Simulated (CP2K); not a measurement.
# TiSe (P6_3/mmc) in CP2K: reference runs, part 2 of 3

CP2K 2026.2. The steps go on from the part before.

**3. Single point, PBE (atoms moved at random, drawn with an rms of 0.05 Å)**

tise_scf.inp

```
&GLOBAL
  PROJECT tise_scf
  RUN_TYPE ENERGY_FORCE
  PRINT_LEVEL LOW
&END GLOBAL
&FORCE_EVAL
  METHOD QS
  STRESS_TENSOR ANALYTICAL
  &DFT
    BASIS_SET_FILE_NAME BASIS_MOLOPT_UZH
    POTENTIAL_FILE_NAME POTENTIAL_UZH
    &MGRID
      CUTOFF 450
      REL_CUTOFF 60
      NGRIDS 5
    &END MGRID
    &QS
      METHOD GPW
      EPS_DEFAULT 1.0E-10
    &END QS
    &KPOINTS
      SCHEME MONKHORST-PACK 9 9 5
      GAMMA_CENTERED T
      SYMMETRY T
      SYMMETRY_BACKEND SPGLIB
    &END KPOINTS
    &SCF
      SCF_GUESS ATOMIC
      EPS_SCF 1.0E-6
      MAX_SCF 100
      ADDED_MOS 20
      CHOLESKY OFF
      EPS_EIGVAL 1.0E-7
      &DIAGONALIZATION ON
        ALGORITHM STANDARD
      &END DIAGONALIZATION
      &MIXING ON
        METHOD BROYDEN_MIXING
        ALPHA 0.4
        BETA 1.5
        NBUFFER 8
      &END MIXING
      &SMEAR ON
        METHOD FERMI_DIRAC
        ELECTRONIC_TEMPERATURE [K] 580.226
      &END SMEAR
    &END SCF
    &XC
      &XC_FUNCTIONAL
        &GGA_X_PBE
        &END GGA_X_PBE
        &GGA_C_PBE
        &END GGA_C_PBE
      &END XC_FUNCTIONAL
    &END XC
    &PRINT
      &KPOINTS ON
      &END KPOINTS
      &MULLIKEN ON
      &END MULLIKEN
      &MO ON
        ENERGIES T
        OCCUPATION_NUMBERS T
        &EACH
          QS_SCF 0
        &END EACH
        ADD_LAST NUMERIC
      &END MO
      &LOWDIN ON
      &END LOWDIN
      &HIRSHFELD ON
        SHAPE_FUNCTION DENSITY
      &END HIRSHFELD
    &END PRINT
  &END DFT
  &SUBSYS
    &CELL
      A 3.5590000000 0.0000000000 0.0000000000
      B -1.7795000000 3.0821844121 0.0000000000
      C 0.0000000000 0.0000000000 6.2200000000
      PERIODIC XYZ
    &END CELL
    &COORD
      SCALED
      Se  0.6565190000 0.3386410000 0.7469980000
      Se  0.3336700000 0.6599050000 0.2480840000
      Ti  -0.0009850000 -0.0047120000 0.5036160000
      Ti  -0.0126920000 0.0060950000 -0.0012750000
    &END COORD
    &KIND Se
      BASIS_SET TZVP-MOLOPT-PBE-GTH-q6
      POTENTIAL GTH-PBE-q6
    &END KIND
    &KIND Ti
      BASIS_SET TZVP-MOLOPT-PBE-GTH-q12
      POTENTIAL GTH-PBE-q12
    &END KIND
    &PRINT
      &ATOMIC_COORDINATES ON
      &END ATOMIC_COORDINATES
      &CELL ON
      &END CELL
    &END PRINT
  &END SUBSYS
  &PRINT
    &FORCES ON
    &END FORCES
    &STRESS_TENSOR ON
    &END STRESS_TENSOR
  &END PRINT
&END FORCE_EVAL
```

Potentials or basis: POTENTIAL_UZH Se GTH-PBE-q6, Ti GTH-PBE-q12; TZVP-MOLOPT-PBE-GTH basis.

Started as:

```
$ OMP_NUM_THREADS=1 cp2k.psmp -i tise_scf.inp -o tise_scf.out
```

tise_scf.out:

```text

 CP2K| version string:                                       CP2K version 2026.2
 CP2K| Input file name                                              tise_scf.inp

 GLOBAL| Force Environment number                                              1
 GLOBAL| Basis set file name                                    BASIS_MOLOPT_UZH
 GLOBAL| Potential file name                                       POTENTIAL_UZH
 GLOBAL| MM Potential file name                                     MM_POTENTIAL
 GLOBAL| Coordinate file name                                      __STD_INPUT__
 GLOBAL| Method name                                                        CP2K
 GLOBAL| Project name                                                   tise_scf
 GLOBAL| Run type                                                   ENERGY_FORCE
 GLOBAL| FFT library                                                       FFTW3
[... 6 lines left out ...]
 GLOBAL| Total number of message passing processes                             1
 GLOBAL| Number of threads for this process                                    1
 GLOBAL| CPU model name                          Intel(R) Xeon(R) Platinum 8488C

 CELL| Volume [angstrom^3]:                                            68.230255
 CELL| Vector a [angstrom]:       3.559     0.000     0.000   |a| =     3.559000
 CELL| Vector b [angstrom]:      -1.780     3.082     0.000   |b| =     3.559000
 CELL| Vector c [angstrom]:       0.000     0.000     6.220   |c| =     6.220000
 CELL| Angle (b,c), alpha [degree]:                                    90.000000
 CELL| Angle (a,c), beta  [degree]:                                    90.000000
 CELL| Angle (a,b), gamma [degree]:                                   120.000000
 CELL| Numerically orthorhombic:                                              NO
 CELL| Periodicity                                                           XYZ

[... 803 lines left out ...]
      2       Se     1       6.000          6.054                        -0.054
      3       Ti     2      12.000         11.946                         0.054
      4       Ti     2      12.000         11.945                         0.055

  Total Charge                                                           -0.000
 !-----------------------------------------------------------------------------!

 LOWDIN POPULATION ANALYSIS

 #  Atom  Element  Kind  Atomic population                           Net charge
       1     Se       1          4.740410                              1.259590
       2     Se       1          4.743670                              1.256330
       3     Ti       2         13.262396                             -1.262396
       4     Ti       2         13.253524                             -1.253524
 # Total charge                             36.000000                 -0.000000

 ENERGY| Total FORCE_EVAL ( QS ) energy [hartree]           -135.139268478815325

 FORCES| Atomic forces [hartree/bohr]
 FORCES|   Atom     x               y               z               |f|
 FORCES|      1  4.58437194E-03 -3.11000029E-03  4.39577428E-03   7.07187383E-03
 FORCES|      2 -6.37820012E-03  3.84142801E-03  2.42324903E-03   7.83007930E-03
 FORCES|      3 -5.01258990E-03  2.76774957E-03 -7.98677491E-03   9.82726150E-03
 FORCES|      4  6.96885374E-03 -3.57392142E-03  9.72379173E-04   7.89198061E-03
 FORCES| Sum     1.62435660E-04 -7.47441296E-05 -1.95372421E-04
 FORCES| Total atomic force                                       2.64844127E-04

 STRESS| Analytical stress tensor [bar]
 STRESS|                        x                   y                   z
 STRESS|      x        1.74783063864E+04   1.02548147161E+04   9.93386329968E+02
 STRESS|      y        1.02548147161E+04   3.04202256767E+04  -6.56875717265E+02
 STRESS|      z        9.93386329968E+02  -6.56875717265E+02   1.22634818806E+05
 STRESS| 1/3 Trace                                             5.68444502896E+04
 STRESS| Determinant                                           5.22568286323E+13

 STRESS| Eigenvectors and eigenvalues of the analytical stress tensor [bar]
 STRESS|                        1                   2                   3
 STRESS| Eigenvalues   1.18107704297E+04   3.60749407949E+04   1.22647639644E+05
 STRESS|      x           0.875615723148      0.482927369905      0.008846511827
 STRESS|      y          -0.482889617212      0.875659716458     -0.006138286582
 STRESS|      z          -0.010710880632      0.001102891535      0.999942028653
```

It took 2.1 min on 1 thread of Intel Xeon Platinum 8488C (Sapphire Rapids), shared host; peak memory 0.65 GiB.

What came out:

- Free energy: -3677.3265 eV
- Pressure: 5.7 GPa
- Largest force: 0.505 eV/Å
- Band gap on the k mesh: none (metal or under the smearing width)
- Mulliken charges: Se +0.27, +0.25; Ti -0.26, -0.25 e
- Hirshfeld charges: Se -0.06, -0.05; Ti +0.05, +0.06 e

Forces on the atoms (eV/Å):
```
Se   0.236 -0.160  0.226
Se  -0.328  0.198  0.125
Ti  -0.258  0.142 -0.411
Ti   0.358 -0.184  0.050
```

Caveat: Mulliken charges move with the basis; the basis of atomic orbitals isn't converged, which shifts pressures, moduli and gaps.

**4. Single point, PBE, 17.06 Å³/atom**

tise_eos.inp

```
&GLOBAL
  PROJECT tise_eos
  RUN_TYPE ENERGY_FORCE
  PRINT_LEVEL LOW
&END GLOBAL
&FORCE_EVAL
  METHOD QS
  STRESS_TENSOR ANALYTICAL
  &DFT
    BASIS_SET_FILE_NAME BASIS_MOLOPT_UZH
    POTENTIAL_FILE_NAME POTENTIAL_UZH
    &MGRID
      CUTOFF 450
      REL_CUTOFF 60
      NGRIDS 5
    &END MGRID
    &QS
      METHOD GPW
      EPS_DEFAULT 1.0E-10
    &END QS
    &KPOINTS
      SCHEME MONKHORST-PACK 9 9 5
      GAMMA_CENTERED T
      SYMMETRY T
      SYMMETRY_BACKEND SPGLIB
    &END KPOINTS
    &SCF
      SCF_GUESS ATOMIC
      EPS_SCF 1.0E-6
      MAX_SCF 100
      ADDED_MOS 20
      CHOLESKY OFF
      EPS_EIGVAL 1.0E-7
      &DIAGONALIZATION ON
        ALGORITHM STANDARD
      &END DIAGONALIZATION
      &MIXING ON
        METHOD BROYDEN_MIXING
        ALPHA 0.4
        BETA 1.5
        NBUFFER 8
      &END MIXING
      &SMEAR ON
        METHOD FERMI_DIRAC
        ELECTRONIC_TEMPERATURE 580.23
      &END SMEAR
    &END SCF
    &XC
      &XC_FUNCTIONAL PBE
      &END XC_FUNCTIONAL
    &END XC
    &PRINT
      &KPOINTS ON
      &END KPOINTS
      &MULLIKEN ON
      &END MULLIKEN
      &MO ON
        ENERGIES T
        OCCUPATION_NUMBERS T
        &EACH
          QS_SCF 0
        &END EACH
        ADD_LAST NUMERIC
      &END MO
    &END PRINT
  &END DFT
  &SUBSYS
    &CELL
      A 3.5590000000 0.0000000000 0.0000000000
      B -1.7795000000 3.0821844121 0.0000000000
      C 0.0000000000 0.0000000000 6.2200000000
      PERIODIC XYZ
    &END CELL
    &COORD
      Se  1.7795000002 1.0273948039 4.6650000000
      Se  -0.0000000002 2.0547896082 1.5550000000
      Ti  0.0000000000 0.0000000000 3.1100000000
      Ti  0.0000000000 0.0000000000 0.0000000000
    &END COORD
    &KIND Se
      BASIS_SET TZVP-MOLOPT-PBE-GTH-q6
      POTENTIAL GTH-PBE-q6
    &END KIND
    &KIND Ti
      BASIS_SET TZVP-MOLOPT-PBE-GTH-q12
      POTENTIAL GTH-PBE-q12
    &END KIND
    &PRINT
      &ATOMIC_COORDINATES ON
      &END ATOMIC_COORDINATES
      &CELL ON
      &END CELL
    &END PRINT
  &END SUBSYS
  &PRINT
    &FORCES ON
    &END FORCES
    &STRESS_TENSOR ON
    &END STRESS_TENSOR
  &END PRINT
&END FORCE_EVAL
```

Started as:

```
$ OMP_NUM_THREADS=1 cp2k.psmp -i tise_eos.inp -o tise_eos.out
```

Run time: 83 s. Hardware: 1 thread of Intel Xeon Platinum 8488C (Sapphire Rapids), shared host; peak memory 0.46 GiB.

The run converged. Its results:

```
Free energy            : -3677.3584 eV
Pressure               : 5.5 GPa
Band gap on the k mesh : none (metal or under the smearing width)
Mulliken charges       : Se +0.26; Ti -0.26 e
```

Caveat: Mulliken charges move with the basis; the basis of atomic orbitals isn't converged, which shifts pressures, moduli and gaps.

**5. Single point, PBE, 16.72 Å³/atom (volume scaled by 0.98)**

Edit tise_eos.inp of step 4 so:

```diff
@@ -11,2 +11,3 @@
     POTENTIAL_FILE_NAME POTENTIAL_UZH
+    WFN_RESTART_FILE_NAME previous-RESTART.kp
     &MGRID
@@ -27,3 +28,3 @@
     &SCF
-      SCF_GUESS ATOMIC
+      SCF_GUESS RESTART
       EPS_SCF 1.0E-6
@@ -68,5 +69,5 @@
     &CELL
-      A 3.5590000000 0.0000000000 0.0000000000
-      B -1.7795000000 3.0821844121 0.0000000000
-      C 0.0000000000 0.0000000000 6.2200000000
+      A 3.5351133742 0.0000000000 0.0000000000
+      B -1.7675566871 3.0614979874 0.0000000000
+      C 0.0000000000 0.0000000000 6.1782537757
       PERIODIC XYZ
@@ -74,5 +75,5 @@
     &COORD
-      Se  1.7795000002 1.0273948039 4.6650000000
-      Se  -0.0000000002 2.0547896082 1.5550000000
-      Ti  0.0000000000 0.0000000000 3.1100000000
+      Se  1.7675566873 1.0204993290 4.6336903318
+      Se  -0.0000000002 2.0409986584 1.5445634439
+      Ti  0.0000000000 0.0000000000 3.0891268879
       Ti  0.0000000000 0.0000000000 0.0000000000
```

Started as:

```
$ OMP_NUM_THREADS=1 cp2k.psmp -i tise_eos.inp -o tise_eos.out
```

It took 66 s on 1 thread of Intel Xeon Platinum 8488C (Sapphire Rapids), shared host; peak memory 0.46 GiB.

The run converged. Its results:

```yaml
Free_energy: -3677.3000 eV
Pressure: 8.3 GPa
Band_gap_on_the_k_mesh: none (metal or under the smearing width)
Mulliken_charges: Se +0.29; Ti -0.29 e
```

Caveat: Mulliken charges move with the basis; the basis of atomic orbitals isn't converged, which shifts pressures, moduli and gaps.

**6. Single point, PBE, 17.40 Å³/atom (volume scaled by 1.02)**

Edit tise_eos.inp of step 5 so:

```diff
@@ -69,5 +69,5 @@
     &CELL
-      A 3.5351133742 0.0000000000 0.0000000000
-      B -1.7675566871 3.0614979874 0.0000000000
-      C 0.0000000000 0.0000000000 6.1782537757
+      A 3.5825702233 0.0000000000 0.0000000000
+      B -1.7912851117 3.1025968243 0.0000000000
+      C 0.0000000000 0.0000000000 6.2611932535
       PERIODIC XYZ
@@ -75,5 +75,5 @@
     &COORD
-      Se  1.7675566873 1.0204993290 4.6336903318
-      Se  -0.0000000002 2.0409986584 1.5445634439
-      Ti  0.0000000000 0.0000000000 3.0891268879
+      Se  1.7912851118 1.0341989413 4.6958949401
+      Se  -0.0000000002 2.0683978830 1.5652983134
+      Ti  0.0000000000 0.0000000000 3.1305966268
       Ti  0.0000000000 0.0000000000 0.0000000000
```

Potentials or basis: POTENTIAL_UZH Se GTH-PBE-q6, Ti GTH-PBE-q12; TZVP-MOLOPT-PBE-GTH basis.

Started as:

```
$ OMP_NUM_THREADS=1 cp2k.psmp -i tise_eos.inp -o tise_eos.out
```

Wall time 57 s (1 thread of Intel Xeon Platinum 8488C (Sapphire Rapids), shared host); peak memory 0.45 GiB.

It converged, with:

```yaml
Free_energy: -3677.3941 eV
Pressure: 3.0 GPa
Band_gap_on_the_k_mesh: none (metal or under the smearing width)
Mulliken_charges: Se +0.23; Ti -0.23 e
```

Caveat: Mulliken charges move with the basis; the basis of atomic orbitals isn't converged, which shifts pressures, moduli and gaps.

**7. Single point, PBE, 16.38 Å³/atom (volume scaled by 0.96)**

Edit tise_eos.inp of step 6 so:

```diff
@@ -69,5 +69,5 @@
     &CELL
-      A 3.5825702233 0.0000000000 0.0000000000
-      B -1.7912851117 3.1025968243 0.0000000000
-      C 0.0000000000 0.0000000000 6.2611932535
+      A 3.5108995090 0.0000000000 0.0000000000
+      B -1.7554497545 3.0405281650 0.0000000000
+      C 0.0000000000 0.0000000000 6.1359356409
       PERIODIC XYZ
@@ -75,5 +75,5 @@
     &COORD
-      Se  1.7912851118 1.0341989413 4.6958949401
-      Se  -0.0000000002 2.0683978830 1.5652983134
-      Ti  0.0000000000 0.0000000000 3.1305966268
+      Se  1.7554497547 1.0135093882 4.6019517307
+      Se  -0.0000000002 2.0270187768 1.5339839102
+      Ti  0.0000000000 0.0000000000 3.0679678204
       Ti  0.0000000000 0.0000000000 0.0000000000
```

Started as:

```
$ OMP_NUM_THREADS=1 cp2k.psmp -i tise_eos.inp -o tise_eos.out
```

Wall time 1.8 min (1 thread of Intel Xeon Platinum 8488C (Sapphire Rapids), shared host); peak memory 0.46 GiB.

Results (log left out):

- Free energy: -3677.2166 eV
- Pressure: 11.4 GPa
- Band gap on the k mesh: none (metal or under the smearing width)
- Mulliken charges: Se +0.32; Ti -0.32 e

Caveat: Mulliken charges move with the basis; the basis of atomic orbitals isn't converged, which shifts pressures, moduli and gaps.

(Part 2 of 3 ends here.)
